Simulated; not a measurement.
The cell is the one relaxed in the Materials Project (mp-570604), not relaxed further here; entries there can be hypothetical.

An input for TaN: DFT, r2SCAN, all-electron LAPW, scalar-relativistic.

Command: `dft run input.yaml --threads 1 --pin off --max-ram 4096MiB --backend cpu --events-out ev --progress --plain --runs-dir out` The run took about 72 s on 1 thread of a shared machine.

```yaml
crystal:
  lattice:
    - [2.9217699809, 0.0, 0.0]
    - [-1.4608849905, 2.5303270275, 0.0]
    - [0.0, 0.0, 5.916515]
  atoms:
    - { symbol: Ta, position: [0.0, 0.0, 0.0] }
    - { symbol: Ta, position: [0.0, 0.0, 0.5] }
    - { symbol: "N", position: [0.6666666667, 0.3333333333, 0.75] }
    - { symbol: "N", position: [0.3333333333, 0.6666666667, 0.25] }
kpoints:
  mp_grid: { grid: [13, 13, 6] }
  band_path:
    path:
      - [0.0, 0.0, 0.0]
      - [0.5, 0.0, 0.0]
      - [0.3333333333, 0.3333333333, 0.0]
      - [0.0, 0.0, 0.0]
      - [0.0, 0.0, 0.5]
      - [0.5, 0.0, 0.5]
      - [0.3333333333, 0.3333333333, 0.5]
      - [0.0, 0.0, 0.5]
      - [0.5, 0.0, 0.5]
    npoints: 14
scf:
  occupations: { method: fermi_dirac, width: 0.03 }
hamiltonian:
  xc: r2scan
  pseudopotentials: { kind: all_electron, lapw: { basis_error: 0.001 } }
output:
  forces: true
  stress: true
  eigenvalues: true
  populations: true
  dos: { projected: true, de: 0.2, e_range: [-14, 8] }
```

Set-up and iterations as logged by the program (the results part is left out, to be predicted):

```
Ta: projections on atomic orbitals take those of the free atom 1s2 2s2 2p6 3s2 3p6 3d10 4s2 4p6 4d10 4f14 5s2 5p6 5d3 6s2, of charge +0.00 (hamiltonian.pseudopotentials.projection_atoms)
N: projections on atomic orbitals take those of the free atom 1s2 2s2 2p3, of charge +0.00 (hamiltonian.pseudopotentials.projection_atoms)
LAPW: plane waves up to 9.498 Å⁻¹, error target 1.0e-3 eV per atom; small_component_spin mean_spin; N in spheres of 0.953 Å, 7 of its electrons in bands, Dirac shells []; Ta in spheres of 1.290 Å, 43 of its electrons in bands, Dirac shells []
Engine: dft
Pseudopotentials: kind: all_electron
Pseudopotential: Ta, LAPW, valence charge 43, Koelling and Harmon's equation, gaussian nucleus
Pseudopotential: N, LAPW, valence charge 7, Koelling and Harmon's equation, gaussian nucleus
Functional definition: r2SCAN
  parameter k0 = 0.174
  parameter k1 = 0.065
  parameter a1 = 4.9479
  exchange = r2scan_x(k0 = k0, k1 = k1, a1 = a1)
  correlation = r2scan_c
Crystal: 4 atoms, lattice volume = 43.741 Å³
Basis set: ecut = 343.6852915675007 eV, 623 PW (Γ), exchange–correlation at level 3
Bands: 60, of which v1, the nominal top of the filled ones, is band 50 counted from 1 (49 counted from 0)
Symmetry: 24 space group operations
Space group: P63/mmc (ITA 194), of the structure as read, at distance tolerance 3.5e-5 Å
k-points: 84 of 1014
Non-local potential: Ta, projectors of the file, none
Non-local potential: N, projectors of the file, none
Initial density: superposition of atomic densities (chi_scale 0.1, normalization cell, long waves kept (reshape's long-wave potential 0.00 eV rms))
Initial wavefunctions: plane waves of lowest kinetic energy (no species holds an atomic orbital)
Functional: x = r2scan, c = r2scan; τ floored in thin density (d = 2e-4 eV/Å³)
iter 1 solved again at ethr=6.63e-3 eV; its pass at ethr=1.00e-1 eV (dr2=6.63e0 eV) is discarded
SCF iter   1: F=—  HF=-852219.456457 eV  |F-HF|=—  |Δ(HF+E_count)|=         —  Δρ=1.11e-1  dr2=6.63e0  dr2_τ=5.38e0  ethr=6.63e-3  ⟨swp⟩=2.0  Hψ=31869  notcnv=0
iter 2 solved again at ethr=3.78e-4 eV; its pass at ethr=6.63e-3 eV (dr2=3.78e-1 eV) is discarded
SCF iter   2: F=—  HF=-852217.150324 eV  |F-HF|=—  |Δ(HF+E_count)|=    2.31e0  Δρ=2.68e-2  dr2=3.78e-1  dr2_τ=1.91e0  ethr=3.78e-4  ⟨swp⟩=2.0  Hψ=25632  notcnv=0
SCF iter   3: F=—  HF=-852217.318141 eV  |F-HF|=—  |Δ(HF+E_count)|=         —  Δρ=2.96e-2  dr2=5.20e-1  dr2_τ=2.38e-1  ethr=3.78e-4  ⟨swp⟩=2.0  Hψ=15960  notcnv=0
the basis was enlarged: its passes take 5.2 MiB over the memory plan, 1 of 1 planned eigensolver slots
SCF iter   4: F=—  HF=-852217.477203 eV  |F-HF|=—  |Δ(HF+E_count)|=   1.59e-1  Δρ=1.24e-2  dr2=9.14e-2  dr2_τ=8.26e0  ethr=3.78e-4  ⟨swp⟩=2.0  Hψ=15289  notcnv=0
SCF iter   5: F=—  HF=-852217.377488 eV  |F-HF|=—  |Δ(HF+E_count)|=   9.97e-2  Δρ=3.57e-3  dr2=2.93e-3  dr2_τ=2.88e-1  ethr=9.14e-5  ⟨swp⟩=2.0  Hψ=15960  notcnv=0
SCF iter   6: F=—  HF=-852217.376003 eV  |F-HF|=—  |Δ(HF+E_count)|=   1.48e-3  Δρ=1.26e-3  dr2=7.16e-4  dr2_τ=2.13e-3  ethr=2.93e-6  ⟨swp⟩=3.0  Hψ=15665  notcnv=0
SCF iter   7: F=—  HF=-852217.376091 eV  |F-HF|=—  |Δ(HF+E_count)|=   8.82e-5  Δρ=3.71e-4  dr2=5.07e-5  dr2_τ=2.26e-5  ethr=7.16e-7  ⟨swp⟩=2.4  Hψ=15171  notcnv=0
SCF iter   8: F=—  HF=-852217.376132 eV  |F-HF|=—  |Δ(HF+E_count)|=   4.12e-5  Δρ=1.26e-4  dr2=9.55e-6  dr2_τ=1.98e-5  ethr=5.07e-8  ⟨swp⟩=3.0  Hψ=15632  notcnv=0
SCF iter   9: F=—  HF=-852217.376130 eV  |F-HF|=—  |Δ(HF+E_count)|=   1.66e-6  Δρ=4.23e-5  dr2=8.52e-7  dr2_τ=3.16e-7  ethr=9.55e-9  ⟨swp⟩=2.0  Hψ=15140  notcnv=0
SCF iter  10: F=—  HF=-852217.376131 eV  |F-HF|=—  |Δ(HF+E_count)|=   5.86e-8  Δρ=1.22e-5  dr2=7.72e-8  dr2_τ=3.34e-7  ethr=8.52e-10  ⟨swp⟩=3.0  Hψ=15589  notcnv=0
SCF iter  11: F=-852217.376131 eV  HF=-852217.376131 eV  |F-HF|=2.33e-10  |Δ(HF+E_count)|=   1.83e-8  Δρ=3.28e-6  dr2=5.42e-9  dr2_τ=1.37e-8  ethr=7.72e-11  ⟨swp⟩=3.0  Hψ=15836  notcnv=0
```

(1) What pressure will this run report?

(2) Is there a band gap?

Answers

(1) -5.87 GPa (positive in compression).

(2) none: bands cross the Fermi level, a metal.
